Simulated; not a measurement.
**ZnPt: a tetragonal deformation path**

An exercise on one series of results from a longer session: the logs are not shown, and one member is left open.

Program: an electronic-structure code. Level of theory: DFT PBEsol, scalar-relativistic, plane waves, PAW. These are calculated values, not measurements.

### The starting structure

The structure is tetragonal, space group P4/mmm (No. 123). The conventional cell has a = 2.864 Å, b = 2.864 Å, c = 3.510 Å, α = 90.00°, β = 90.00°, γ = 90.00°. Zn (site symmetry 4/mmm) has 8 Pt at 2.68 Å and 4 Zn at 2.86 Å in its first shell of neighbours. Pt (site symmetry 4/mmm) has 8 Zn at 2.68 Å and 4 Pt at 2.86 Å in its first shell of neighbours.

Structure file:

```cif
data_structure
_symmetry_space_group_name_H-M 'P 1'
_symmetry_Int_Tables_number 1
_cell_length_a 2.8640
_cell_length_b 2.8640
_cell_length_c 3.5100
_cell_angle_alpha 90.000
_cell_angle_beta 90.000
_cell_angle_gamma 90.000
_cell_volume 28.79
loop_
_atom_site_label
_atom_site_type_symbol
_atom_site_fract_x
_atom_site_fract_y
_atom_site_fract_z
_atom_site_occupancy
Zn1 Zn 0.50000 0.50000 0.50000 1
Pt1 Pt 0.00000 0.00000 0.00000 1
```

The cell is taken as given, not relaxed at this level.

### The reference cell

Reference values: F = -15665.8520 eV; pressure -5.83 GPa; largest force 0.000 eV/Å; gap on the mesh none (metal). It was computed beforehand with the settings of the runs below.

The first run:

At fixed volume and fractional coordinates, lengths along (0.000, 0.000, 1.000) are scaled against those across it; ρ is that ratio over its starting value.

Contents of input.yaml:

```yaml
crystal:
  lattice:
    - [3.0234308378, 0.0, 0.0]
    - [0.0, 3.0234308378, 0.0]
    - [0.0, 0.0, 3.1495830673]
  atoms:
    - { symbol: Zn, position: [0.5, 0.5, 0.5] }
    - { symbol: Pt, position: [0.0, 0.0, 0.0] }
basis:
  ecutwfc: 420
kpoints:
  mp_grid: { grid: [18, 18, 16] }
hamiltonian:
  xc: pbesol
scf:
  occupations: { method: gaussian, width: 0.15 }
output:
  forces: true
  stress: true
  eigenvalues: true
```

Launch:

```bash
dft run input.yaml --threads 1 --pin off --max-ram 2560MiB --backend cpu --events-out ev --progress --plain --runs-dir out
```

Among the steps run: Point ρ = 0.850; ρ = 1.200; At ρ = 0.920; At ρ = 1.100; Point ρ = 0.960; Point ρ = 1.050; At ρ = 0.800; Point ρ = 1.300.

One of the session's tables, all rows but one given; the rest of the session is left out.

The scan, with free energies counted from the undisturbed cell:

| ρ | ΔE (meV/atom) | pressure (GPa) |
| --- | --- | --- |
| 0.800 | 50.0 | -6.0 |
| 0.850 | 44.8 | -6.1 |
| 0.920 | 14.6 | -6.2 |
| 0.960 | 3.7 | -6.0 |
| 1.000 | 0.0 | -5.8 |
| 1.050 | 5.0 | -5.4 |
| 1.100 | ? | ? |
| 1.200 | 97.3 | -2.5 |
| 1.300 | 222.8 | 0.8 |

Q: Estimate the row for ρ = 1.100 from the others.

Worked estimate for «ΔE (meV/atom)». A straight line through the neighbours (1.050, 5.0) and (1.200, 97.3) gives 5.0 + (97.3 − 5.0) × (1.100 − 1.050) / (1.200 − 1.050) = 35.8; a parabola fitted to 4 rows on both sides gives 23.0.

**Answer.** ΔE (meV/atom): 22.3; pressure (GPa): -4.7. In «ΔE (meV/atom)» the line misses by +13.5 and the parabola by +0.7.

Run times: 9 of the runs behind this (PBEsol single point; inputs of 2 atoms) needed 10 to 13 s of wall time each (median 11 s), on one thread of Arm Neoverse V2. The hosts were shared, and the program was a development build.
